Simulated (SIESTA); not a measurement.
The system is CaHBr.

```xyz
6
Lattice="3.8580 0.0000 0.0000 0.0000 3.8580 0.0000 0.0000 0.0000 7.9110" Properties=species:S:1:pos:R:3 pbc="T T T"
Br    1.9290    0.0000    2.6106
Br    0.0000    1.9290    5.3004
Ca    1.9290    0.0000    6.8035
Ca    0.0000    1.9290    1.1075
H     1.9290    1.9290    0.0000
H     0.0000    0.0000    0.0000
```

Base run:

* Program: SIESTA 5.4.2
* Functional: PBEsol
* Potentials or basis: PseudoDojo 0.4 standard (PBEsol files)
* Basis: DZP (energy shift 0.003 Ry; two zetas on semicore shells; d shell added on Ca)
* Grid cutoff: 800 Ry
* Energy shift: 0.003 Ry
* k mesh: 7 × 7 × 4
* Occupations: fermi-dirac, width 0.05 eV
* Spin: no spin polarisation

Its results: band gap on the k mesh 3.67 eV, indirect (least direct gap 3.98 eV); pressure -1.0 GPa; largest force 1.132 eV/Å.

Task: The run is repeated on the same cell with these changes: functional from PBEsol to LDA; potentials or basis from PseudoDojo 0.4 standard (PBEsol files) to PseudoDojo 0.4 standard (LDA files). What comes out?

Result: Band gap on the k mesh 3.55 eV, indirect (least direct gap 3.87 eV); pressure -2.8 GPa; largest force 1.103 eV/Å.

Caveats: the mesh misses the band edges, which the band path finds closer together; the basis of atomic orbitals isn't converged, which shifts pressures, moduli and gaps; forces of over 1 eV/Å show positions far from the minimum, so gaps and moduli don't describe the material at rest.

Not every run made on this cell is shown here.

Wall-clock times with 6 atoms in the input: LDA band structure, 1.7 min; PBEsol band structure, 1.8 min. They ran on one thread of Arm Neoverse V1. Launch command: `siesta CaHBr.fdf > CaHBr.out 2>&1`. The times give a sense of scale, and aren't a controlled comparison. The hosts were shared, so the times are rough.
